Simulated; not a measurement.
## Two inputs for CsMgAsH₁₂O₁₀

Cell: a computed structure from the Materials Project (it need not be an observed phase), taken as it stands.

Space group F-43m (No. 216); a = 10.1317 Å.

```csv
site,Wyckoff,site symmetry,x,y,z
Cs,4c,-43m,0.7500,0.2500,0.7500
Mg,4a,-43m,0.0000,0.0000,0.0000
H,48h,..m,0.4433,0.2611,0.5567
As,4d,-43m,0.2500,0.7500,0.2500
O16,24f,2.mm,0.5000,0.2046,0.5000
O22,16e,.3m,0.6531,0.3469,0.3469
```

One atom of each set is listed; the run and its k-mesh use a cell of 25 atoms with edges of 7.16, 7.16, 7.16 Å.

Reference run. Method: Kohn–Sham DFT, PBE, plane waves and PAW, scalar-relativistic, 420 eV cutoff, Γ-centred 4×4×4 k-points, Fermi–Dirac smearing 0.02 eV.

(1) The input is changed as follows: `kpoints.mp_grid.shift`: not typed → [0.5, 0.5, 0.5]; `basis.ecutwfc`: not typed → 36.7 Ry. What happens to V_zz (10²¹ V/m²) and η?

Results:

(1) 

```
site  V_zz reference  η reference  V_zz changed  η changed
   H            2.95         0.15          2.92       0.15
 O16          -12.22         0.77        -12.23       0.77
 O22           12.16         0.00         12.20       0.00
```

The largest change of V_zz is on O22, from 12.16 to 12.20. In per cent, |V_zz| changes by -1 on H, 0 on O (all sites that start above 0.5). Sites with |V_zz| of 0.02 or less aren't listed. SCF iterations: 8 and 8. New warnings: symmetry narrowed by mesh.

On the reference run: The largest force is 0.4 eV/Å, so the atoms aren't at the calculated equilibrium and relaxing them would move these values. The lattice is static: at room temperature water may turn and average the couplings of its hydrogen.

Timing: of two timed runs behind this (inputs of 25 atoms), the shorter took 21 s of wall time and the longer 34 s, on one thread of Intel Xeon Platinum 8259CL (Skylake/Cascade Lake). Launch command: `dft run input.yaml --threads 1 --pin off --max-ram 2560MiB --backend cpu --events-out ev --progress --plain --runs-dir out`. The hosts were shared with other jobs. The program was a development build.
